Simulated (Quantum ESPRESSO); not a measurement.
# NbB2 under changes of volume

One of the cells (9.089 Å³/atom); the others are scaled copies at fixed shape and fractional positions:

```xyz
3
Lattice="3.0860 0.0000 0.0000 -1.5430 2.6726 0.0000 0.0000 0.0000 3.3060" Properties=species:S:1:pos:R:3 pbc="T T T"
Nb    0.0000    0.0000    0.0000
B     1.5430    0.8909    1.6530
B     0.0000    1.7817    1.6530
```

```yaml
Program: Quantum ESPRESSO 7.5
Functional: r2SCAN
Potentials_or_basis: SG15 PBE 1.2
Cutoff: 952 eV
Density_cutoff: 3810 eV
k_mesh: 8 × 8 × 6
Occupations: fermi-dirac, width 0.05 eV
Spin: no spin polarisation
```

```csv
volume (Å³/atom),energy over the lowest point (meV/atom),pressure (GPa)
8.543,50.52,25.5
8.725,25.75,17.5
8.907,9.60,10.3
9.089,1.26,3.8
9.271,0.00,-2.1
9.452,5.17,-7.5
9.634,?,?
```

**Question.** What does the run at 9.634 Å³/atom give?

**Answer.** Energy over the lowest point 16.14 meV/atom; pressure -12.4 GPa.

Worked out: A Birch-Murnaghan fit of order 3 (a polynomial in V^(-2/3)) to the other rows has its minimum at 9.21 Å³/atom with B0 = V·E''(V) = 296 GPa and B' = 3.8 at fixed shape and positions, which overstates the stiffness. It gives 16.21 meV/atom at 9.634 Å³/atom, against the run's 16.14, and -dE/dV = -12.1 GPa, against -12.4.

Energies are extrapolated to zero smearing.

Caveats: the potentials were made for another functional, which shifts forces and pressure.

Cost: 7 timed runs behind this (r2SCAN single point; inputs of 3 atoms) needed 5.4 to 6.1 min of wall time each (median 5.5 min), on one thread of Arm Neoverse V1. Launch command: `OMP_NUM_THREADS=1 pw.x -in pw.in > pw.out`. The hosts were shared with other jobs, which can slow a run.
